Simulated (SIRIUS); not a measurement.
## TiRh under changes of volume

One of the cells (15.418 Å³/atom); the others are scaled copies at fixed shape and fractional positions:

```
Rh Ti
1.0
     3.13583    0.00000    0.00000
     0.00000    3.13583    0.00000
     0.00000    0.00000    3.13583
Rh Ti
1 1
Direct
  0.00000 0.00000 0.00000
  0.50000 0.50000 0.50000
```

The cell comes from a database or a generator and needn't be the stable form of this composition.

* Program: SIRIUS 7.10.0
* Functional: PBE
* Potentials or basis: PseudoDojo 0.4.1 PBE standard (scalar relativistic)
* Cutoff: 1202 eV
* Density cutoff: 4809 eV
* k mesh: 9 × 9 × 9
* Occupations: fermi-dirac, width 0.05 eV
* Spin: no spin polarisation

```tsv
volume (Å³/atom)	energy over the lowest point (meV/atom)	pressure (GPa)
14.209	28.94	12.4
14.511	10.12	7.5
14.813	0.00	3.2
15.418	2.35	-4.2
15.720	13.28	-7.3
16.023	?	?
```

Question: What does the run at 16.023 Å³/atom give?

Answer: Energy over the lowest point 29.82 meV/atom; pressure -10.2 GPa.

Worked out: A Birch-Murnaghan fit of order 3 (a polynomial in V^(-2/3)) to the other rows has its minimum at 15.06 Å³/atom with B0 = V·E''(V) = 188 GPa and B' = 4.5. It gives 29.88 meV/atom at 16.023 Å³/atom, against the run's 29.82, and -dE/dV = -10.2 GPa, against -10.2.

Energies are extrapolated to zero smearing.

Cost: 6 timed runs behind this (PBE single point; inputs of 2 atoms) took 68 to 74 s of wall time each (median 72 s), on one thread of Arm Neoverse V1. The hosts were shared with other jobs, which can slow a run.
